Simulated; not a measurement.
## Zn2SeS: relaxation of cell and atoms with PBEsol+D3(BJ)-ATM

The system is Zn2SeS.

```
Se Zn S
1.0
     1.95375    1.12800    6.38365
    -1.95375    1.12800    6.38365
     0.00000   -2.25600    6.38365
Se Zn S
1 2 1
Direct
  0.62453 0.62453 0.62453
  0.49638 0.49638 0.49638
  0.00374 0.00374 0.00374
  0.12535 0.12535 0.12535
```

The cell comes from a database or a generator and needn't be the stable form of this composition.

```
Program             : unnamed code
Task                : relaxation of cell and atoms
Functional          : PBEsol
Dispersion          : D3(BJ)-ATM
Potentials or basis : built-in PAW
Cutoff              : 420 eV (not typed: the program's choice for these potentials)
k mesh              : 8 × 8 × 8
Occupations         : fermi-dirac, width 0.05 eV
Spin                : no spin polarisation
```

The relaxed volume is 20.23 Å³/atom and the relaxed cell is a = 6.680 Å, b = 6.680 Å, c = 6.680 Å, α = 33.52°, β = 33.52°, γ = 33.52°. The space group after relaxing (to 0.05 Å) is R3m (No. 160). The energy gained by relaxing is 8.2 meV/atom, the ionic steps are 5 and the pressure after relaxing is 0.0 GPa. The band gap on the k mesh is 1.52 eV, direct.

Forces on the atoms (eV/Å):
```
Se   0.000  0.000  0.001
Zn   0.000  0.000 -0.002
Zn   0.000  0.000  0.001
S    0.000  0.000  0.000
```

Step by step:
| step | energy change (eV) | largest force (eV/Å) | volume (Å³) |
| --- | --- | --- | --- |
| 1 | 0.0000 | 0.0184 | 84.41 |
| 2 | -0.0301 | 0.0487 | 82.02 |
| 3 | -0.0341 | 0.0085 | 80.86 |
| 4 | -0.0341 | 0.0024 | 80.94 |
| 5 | -0.0329 | 0.0022 | 80.94 |

Final structure:
```xyz
4
Lattice="1.9260 1.1120 6.2987 -1.9260 1.1120 6.2987 0.0000 -2.2239 6.2987" Properties=species:S:1:pos:R:3 pbc="T T T"
Se    0.0000    0.0000   11.7955
Zn    0.0000    0.0000    9.3757
Zn    0.0000    0.0000    0.0758
S     0.0000    0.0000    2.3732
```

Levels at points of the mesh, in eV from the valence-band top:
| k point | band 21 | band 22 | band 23 | band 24 | band 25 | band 26 |
| --- | --- | --- | --- | --- | --- | --- |
| (0.00, 0.00, 0.00) | -0.21 | 0.00 | 0.00 | 1.52 | 2.81 | 5.76 |
| (0.00, 0.00, -0.50) | -2.69 | -2.26 | -1.55 | 3.52 | 3.96 | 5.46 |
| (0.00, -0.50, -0.50) | -2.59 | -1.11 | -1.02 | 2.66 | 2.78 | 3.48 |
| (-0.50, -0.50, -0.50) | -1.09 | -0.26 | -0.26 | 2.67 | 3.25 | 6.23 |

It took 19 s on 2 threads of Intel(R) Xeon(R) 6975P-C (Granite Rapids), with other jobs on the host, peak memory 0.5 GiB.

Caveat: the plane-wave basis is chosen anew once the cell has moved, so the energies of steps on either side of that aren't comparable; the PAW data sets come from PBE, with cores solved anew for the run's functional, which leaves a small shift of forces and pressure. A k mesh can miss the band edges.
